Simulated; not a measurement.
The system is CuF2.

```
Cu F
1.0
     3.32000    0.00000    0.00000
     0.00000    4.54000    0.00000
    -2.78687    0.00000    4.55893
Cu F
2 4
Direct
  0.00000 0.50000 0.50000
  0.00000 0.00000 0.00000
  0.25600 0.20000 0.80000
  0.74400 0.70000 0.70000
  0.74400 0.80000 0.20000
  0.25600 0.30000 0.30000
```

| Item | Value |
| --- | --- |
| Program | unnamed code |
| Task | single point |
| Functional | PBEsol |
| Potentials or basis | built-in PAW |
| Cutoff | 420 eV (not typed: the program's choice for these potentials) |
| k mesh | 9 × 6 × 6 |
| Occupations | fermi-dirac, width 0.05 eV |
| Spin | no spin polarisation |

On this cell: pressure -0.8 GPa; largest force 0.225 eV/Å; band gap on the k mesh none (metal or under the smearing width).

The same run follows on a disturbed copy (atoms moved at random, drawn with an rms of 0.05 Å):

```xyz
6
Lattice="3.3200 0.0000 0.0000 0.0000 4.5400 0.0000 -2.7869 0.0000 4.5589" Properties=species:S:1:pos:R:3 pbc="T T T"
Cu   -1.3651    2.3258    2.2947
Cu   -0.0076   -0.0789   -0.0154
F    -1.4021    0.9114    3.6719
F     0.5406    3.2101    3.2108
F     1.9365    3.6402    0.9941
F    -0.0013    1.3251    1.4166
```

What does the disturbed cell give?

The energy (extrapolated to zero smearing) moves by +19.2 meV/atom; pressure 0.6 GPa; largest force 1.750 eV/Å; band gap on the k mesh none (metal or under the smearing width).

Forces in eV/Å, atoms in the order of the input:
```
Cu  -0.052 -1.094  0.555
Cu   0.157  1.451  0.966
F   -0.039  0.261 -0.289
F   -0.036 -0.447 -0.355
F   -0.052  0.060 -0.411
F    0.022 -0.231 -0.467
```

Stress tensor (GPa, compression positive):
```
-0.47  0.25 -0.09
 0.25  1.00  0.32
-0.09  0.32  1.19
```

Caveats: the run has no spin polarisation; semilocal functionals often make such compounds metallic where correlation or magnetic order opens a gap, which also shifts bond lengths; the PAW data sets come from PBE, with cores solved anew for the run's functional, which leaves a small shift of forces and pressure.

Run times: of two timed runs behind this (PBEsol single point; inputs of 6 atoms), the shorter took 13 s of wall time and the longer 25 s, on one thread of Intel Xeon at 2.3 GHz. Launch command: `dft run input.yaml --threads 1 --pin off --max-ram 3584MiB --backend cpu --events-out ev --progress --plain --runs-dir out`. The hosts were shared, and the program was a development build.
